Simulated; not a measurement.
LaGa$_{2}$, DFT, PBEsol, all-electron LAPW, scalar-relativistic, on 1 thread of Intel(R) Xeon(R) 6975P-C (Granite Rapids) (shared host).

Command: `dft run input.yaml --threads 1 --pin off --max-ram 3072MiB --backend cpu --events-out ev --progress --plain --runs-dir out`

```yaml
crystal:
  lattice:
    - [4.32, 0.0, 0.0]
    - [-2.16, 3.7412297443, 0.0]
    - [0.0, 0.0, 4.416]
  atoms:
    - { symbol: La, position: [0.0, 0.0, 0.0] }
    - { symbol: Ga, position: [0.2933333333, 0.6466666667, 0.5] }
    - { symbol: Ga, position: [0.7066666667, 0.3533333333, 0.5] }
kpoints:
  mp_grid: { grid: [8, 8, 7] }
scf:
  occupations: { method: fermi_dirac, width: 0.05 }
hamiltonian:
  xc: pbesol
  pseudopotentials: { kind: all_electron, lapw: { basis_error: 0.001 } }
output:
  forces: true
  stress: true
  eigenvalues: true
  populations: true
```

(1) How large is the problem that the program sets up?

(2) About how long does it take, and how much memory?

## Answers

(1) 84 irreducible k-points, 1413 plane waves at Γ, 43 bands.

(2) 48 s of wall time for 9 SCF iterations, with a peak of 0.9 GiB. Times on shared machines scatter by tens of per cent.
